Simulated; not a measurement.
# PbO (Litharge) (P4/nmm): notebook

One crystal, PbO (Litharge), is run at these levels: PBE; tasks: single point.

Everything below comes from runs of the program. Logs are shortened: lines on timing, memory, paths and dates and some standing lists are left out, and cuts for length are marked.

## 1. The structure

The structure is tetragonal, space group P4/nmm (No. 129). Conventional cell: a = 3.990 Å, b = 3.990 Å, c = 5.010 Å, α = 90.00°, β = 90.00°, γ = 90.00°. Around Pb (site symmetry 4mm) lie 4 O at 2.33 Å. O (site symmetry -4m2) is surrounded by 4 Pb at 2.33 Å.

## 2. Single point, PBE

File input.yaml:

```yaml
crystal:
  lattice:
    - [3.99, 0.0, 0.0]
    - [0.0, 3.99, 0.0]
    - [0.0, 0.0, 5.01]
  atoms:
    - { symbol: Pb, position: [0.5, 0.0, 0.76] }
    - { symbol: Pb, position: [0.0, 0.5, 0.24] }
    - { symbol: O, position: [0.5, 0.5, 0.0] }
    - { symbol: O, position: [0.0, 0.0, 0.0] }
hamiltonian:
  xc: pbe
  pseudopotentials: { kind: paw }
kpoints:
  mp_grid: { grid: [7, 7, 6] }
scf:
  occupations: { method: gaussian, width: 0.014 }
output:
  forces: true
  stress: true
  eigenvalues: true
```

Potentials or basis: built-in PAW.

Started as:

```bash
> dft run input.yaml --threads 2 --pin off --max-ram 5632MiB --backend cpu --events-out ev --progress --plain --runs-dir out
```

Output:

```text
Warning: RAYON_NUM_THREADS=2 ignored (pool sized by the plan → 2); use --threads N
Engine: dft, x86_64-unknown-linux-gnu
Pseudopotentials: kind: paw
Pseudopotential: Pb, paw, valence charge 14, recommended cutoff 420 eV (normal), Pb.paw
Pseudopotential: O, paw, valence charge 6, recommended cutoff 420 eV (normal), O.paw
Functional definition: PBE
  parameter kappa = 0.804
  parameter beta = 0.06672455060314922
  exchange = pbe_x(kappa = kappa, mu = beta*pi^2/3)
  correlation = pbe_c(beta = beta)
Crystal: 4 atoms, lattice volume = 79.760 Å³
Basis set: ecut = 420 eV, 1569 PW (Γ), exchange–correlation on 54×54×72 points (8 copies of the dense FFT grid, shifted against one another)
Bands: 24, of which v1, the nominal top of the filled ones, is band 20 counted from 1 (19 counted from 0)
Symmetry: 16 space group operations
Space group: P4/nmm (ITA 129), of the structure as read, at distance tolerance 4.3e-5 Å
k-points: 40 of 294
Non-local potential: Pb, projectors of the file, l = 0: 2, l = 1: 2, l = 2: 2, l = 3: 2
Non-local potential: O, projectors of the file, l = 0: 2, l = 1: 2, l = 2: 1
PAW form: soft (Blöchl's): semilocal exchange-correlation on the pseudo side does not see the compensation charge
PAW one-centre angular grid: Pb, 590 points (default); XC on 64 Gauss nodes
PAW one-centre angular grid: O, 110 points (default); XC on 64 Gauss nodes
Initial density: superposition of atomic densities (neutral atoms: chi_scale 0, normalization atom), corrected by the library's trained network
Initial wavefunctions: pseudopotential atomic-orbital guess
Functional: x = pbe(κ = 0.804, μ = 0.2195149727645171), c = pbe(β = 0.06672455060314922)
SCF iter   1: F=—  HF=-24947.068994 eV  |F-HF|=—  |Δ(HF+E_count)|=         —  Δρ=1.53e-3  dr2=1.46e-3  ethr=1.77e-3  ⟨swp⟩=6.4  Hψ=4429  notcnv=0
preconditioner: auto → Resta (q_TF=auto, 2.432 Å⁻¹)  ε∞=4.0  [insulator: Δε(μ)=1.407 eV  Ē_g=15.279 eV  σ=0.014 eV  W_gap=1.00  n_scr=18 (ndim 8)  ℏωp=26.3 eV  f_vac=0.035  D(μ)=0.00/eV (n_scr^D=0)  ε∞_Penn≈4.0]
SCF iter   2: F=—  HF=-24947.070422 eV  |F-HF|=—  |Δ(HF+E_count)|=   1.43e-3  Δρ=7.36e-4  dr2=2.32e-4  ethr=3.66e-6  ⟨swp⟩=2.7  Hψ=2324  notcnv=0
SCF iter   3: F=—  HF=-24947.070585 eV  |F-HF|=—  |Δ(HF+E_count)|=   1.62e-4  Δρ=2.26e-4  dr2=2.74e-5  ethr=5.79e-7  ⟨swp⟩=2.0  Hψ=1696  notcnv=0
SCF iter   4: F=—  HF=-24947.070566 eV  |F-HF|=—  |Δ(HF+E_count)|=   1.80e-5  Δρ=1.05e-4  dr2=7.27e-6  ethr=6.86e-8  ⟨swp⟩=2.1  Hψ=1410  notcnv=0
SCF iter   5: F=—  HF=-24947.070568 eV  |F-HF|=—  |Δ(HF+E_count)|=   1.08e-6  Δρ=2.74e-5  dr2=6.50e-7  ethr=1.82e-8  ⟨swp⟩=2.0  Hψ=1239  notcnv=0
SCF iter   6: F=-24947.070568 eV  HF=-24947.070568 eV  |F-HF|=6.03e-8  |Δ(HF+E_count)|=   4.29e-7  Δρ=6.71e-6  dr2=5.23e-8  ethr=2.50e-10  ⟨swp⟩=6.7  Hψ=4587  notcnv=0
SCF 1 converged in 6 iterations: F = -24947.070568 eV  dr2 = 5.23e-8
SCF converged after 6 iterations
Free energy (F): -24947.070568 eV
Harris-Foulkes:  -24947.070568 eV  (|F-HF|=6.03e-8)
Internal energy: -24947.070568 eV  (E = F + TS)
E sigma→0 (E₀):  -24947.070568 eV
Fermi energy:    9.176569 eV
--- Per-component energies (eV) ---
  E_band       = -104.784926
  E_kinetic    = 927.714635
  E_local      = -3095.305682  (includes V_loc(G=0)·N_el)
  E_nonlocal   = 798.280752
  E_hartree    = 1230.187585
  E_xc         = -588.565503
  E_vxc        = -452.565784  (∫ρ·V_xc dr)
  E_paw        = -21129.017217  (= ΣΔE_a)
  E_vpaw       = -743.279764  (= ΣTr[D̂ρ^β])
  E_aug_tail   = 0.004830  (compensation charges beyond the density's cutoff)
  E_ewald      = -3090.369968
  E_smearing   = -0.000000  (= −TS)
  E_closure    = 0.000000  (closes the sum)
  Σ components = -24947.070568   (vs F -24947.070568, Δ=0.00e0)
--- Forces (eV/Å), atoms counted from 1 ---
  atom   1  Pb     0.00000000     0.00000000     0.01021661
  atom   2  Pb     0.00000000     0.00000000    -0.01021661
  atom   3  O      0.00000000     0.00000000    -0.00000000
  atom   4  O      0.00000000     0.00000000    -0.00000000
  max |Σ_I F_I| component: 5.55e-17 eV/Å
--- Stress (GPa, compression-positive) ---
        3.362708       0.000000       0.000000
        0.000000       3.362708       0.000000
        0.000000       0.000000       2.208289
  P = ⅓ Tr σ = 2.9779 GPa (29.779 kbar)
--- Band table (eV; the first three rows and the last of 40) ---
  k-point 0: bands = ["-9.7831", "-9.2826", "-7.5420", "-7.5420", "-7.4832", "-7.4700", "-7.3978", "-7.3228", "-7.3210", "-7.3210", "-7.3008", "-5.9870", "1.3599", "1.7318", "4.3135", "4.3135", "6.8214", "6.9041", "6.9041", "8.4722", "10.9003", "14.0129", "14.0129", "14.0869"]
  k-point 1: bands = ["-9.7768", "-9.2782", "-7.5309", "-7.5309", "-7.4789", "-7.4721", "-7.3919", "-7.3344", "-7.3344", "-7.3271", "-7.3067", "-5.9832", "0.6419", "2.6213", "4.3536", "4.3536", "6.8107", "6.8980", "6.8980", "8.3216", "10.7086", "13.3634", "13.3634", "13.8471"]
  k-point 2: bands = ["-9.7641", "-9.2694", "-7.5023", "-7.5023", "-7.4967", "-7.4466", "-7.3767", "-7.3675", "-7.3675", "-7.3386", "-7.3221", "-5.9756", "0.0623", "3.6268", "4.4372", "4.4372", "6.7902", "6.8837", "6.8837", "7.8639", "10.5331", "12.6706", "12.6706", "13.0911"]
  k-point 39: bands = ["-9.4552", "-9.4324", "-7.4434", "-7.4190", "-7.3950", "-7.3692", "-7.3692", "-7.3623", "-7.3467", "-7.3462", "-6.5211", "-6.4358", "0.4378", "0.5883", "4.3796", "4.7391", "6.2865", "6.5104", "7.2996", "7.4884", "11.9050", "12.0198", "12.6145", "13.4547"]
```

It took 4.7 s on 2 threads of Intel Xeon at 2.50GHz (Skylake/Cascade Lake), shared host; peak memory 0.39 GiB.

Results:

| Item | Value |
| --- | --- |
| Free energy | -24947.0706 eV |
| Pressure | 3.0 GPa |
| Largest force | 0.010 eV/Å |
| Band gap on the k mesh | 1.41 eV, indirect (least direct gap 2.39 eV) |

Forces on the atoms (eV/Å):
```
Pb   0.000  0.000  0.010
Pb   0.000  0.000 -0.010
O    0.000  0.000  0.000
O    0.000  0.000  0.000
```

Stress tensor (GPa, compression positive):
```
3.36 0.00 0.00
0.00 3.36 0.00
0.00 0.00 2.21
```

Caveat: odd divisions of the mesh miss points on the zone boundary, where band edges often lie, so the gap on the mesh can be too wide; the pressure holds a Pulay correction of +0.3 GPa for the finite cutoff; spin-orbit coupling is left out, which as a rule narrows the gap of such compounds by several tenths of an eV. Expect the measured gap to be larger: semilocal functionals such as PBE lack the derivative discontinuity.

## 3. Single point, PBE

input.yaml, as its differences from that of step 2:

```diff
@@ -16,3 +16,3 @@
 scf:
-  occupations: { method: gaussian, width: 0.014 }
+  occupations: { method: gaussian, width: 0.015 }
 output:
```

Potentials or basis: built-in PAW.

Started as:

```bash
> dft run input.yaml --threads 2 --pin off --max-ram 5632MiB --backend cpu --events-out ev --progress --plain --runs-dir out
```

Run time: 4.7 s. Hardware: 2 threads of Intel Xeon at 2.50GHz (Skylake/Cascade Lake), shared host; peak memory 0.39 GiB.

Results (log left out):

- Free energy: -24947.0706 eV
- Pressure: 3.0 GPa
- Largest force: 0.010 eV/Å
- Band gap on the k mesh: 1.41 eV, indirect (least direct gap 2.39 eV)

Forces in eV/Å, atoms in the order of the input:
```
Pb   0.000  0.000  0.010
Pb   0.000  0.000 -0.010
O    0.000  0.000  0.000
O    0.000  0.000  0.000
```

Stress tensor (GPa, compression positive):
```
3.36 0.00 0.00
0.00 3.36 0.00
0.00 0.00 2.21
```

Levels at points of the mesh, in eV from the valence-band top:
| k point | band 18 | band 19 | band 20 | band 21 | band 22 | band 23 |
| --- | --- | --- | --- | --- | --- | --- |
| (0.00, 0.00, 0.00) | -1.57 | -1.57 | 0.00 | 2.43 | 5.54 | 5.54 |
| (0.00, 0.00, -0.50) | -1.60 | -1.60 | -0.94 | 2.06 | 3.94 | 3.94 |

Caveat: odd divisions of the mesh miss points on the zone boundary, where band edges often lie, so the gap on the mesh can be too wide; the pressure holds a Pulay correction of +0.3 GPa for the finite cutoff; spin-orbit coupling is left out, which as a rule narrows the gap of such compounds by several tenths of an eV.
